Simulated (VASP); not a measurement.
Runs of VASP 6.6.1 on W8S15 (a cell with a defect). The cell holds a defect, 23 atoms: a = 6.306 Å, b = 6.306 Å, c = 12.323 Å, α = 90.00°, β = 90.00°, γ = 120.00°. 

```csv
task,level,potentials or basis,fixed moment (μB),cell,k mesh,mesh quality,moment (μB),largest force (eV/Å)
single point,LDA,"VASP PAW LDA potentials, release 64 (W_sv, S)",3,as given,3 × 3 × 2,coarse,3.00,0.20
relaxation of the atoms,PBEsol,"VASP PAW PBE potentials, release 64 (W_sv, S)",3,"atoms relaxed from: atoms moved at random, drawn with an rms of 0.05 Å",3 × 3 × 2,coarse,3.00,0.02
single point,PBEsol,"VASP PAW PBE potentials, release 64 (W_sv, S)",-,as given,3 × 3 × 2,coarse,(b),0.60
single point,PBEsol,"VASP PAW PBE potentials, release 64 (W_sv, S)",1,as given,3 × 3 × 2,coarse,1.00,(a)
single point,PBEsol,"VASP PAW PBE potentials, release 64 (W_sv, S)",3,as given,4 × 4 × 2,not flagged,3.00,0.18
```

Alike in all rows: spin collinear, ferromagnetic start; cutoff (eV) 350; smearing gaussian 0.03 eV.

Problem. Fill in the values left out.

Solution. (a) 0.68; (b) 0.33.

Caveats: some runs use coarse meshes; the total moment is fixed, so each spin has its own Fermi level (some runs); the PAW data sets were made with another functional, which shifts forces and pressure a little (some runs).

Wall time of the runs with 23 atoms in the input: LDA single point, 7 min; PBEsol single point (3 runs), 7.8 to 12 min each; PBEsol relaxation, 43 min. They ran on 4 MPI ranks of Intel Xeon Platinum 8259CL (Skylake/Cascade Lake). Launch command: `mpirun -np 4 vasp_std > vasp.out`. Each time covers all that its run computed. The hosts were shared, so the times are rough.
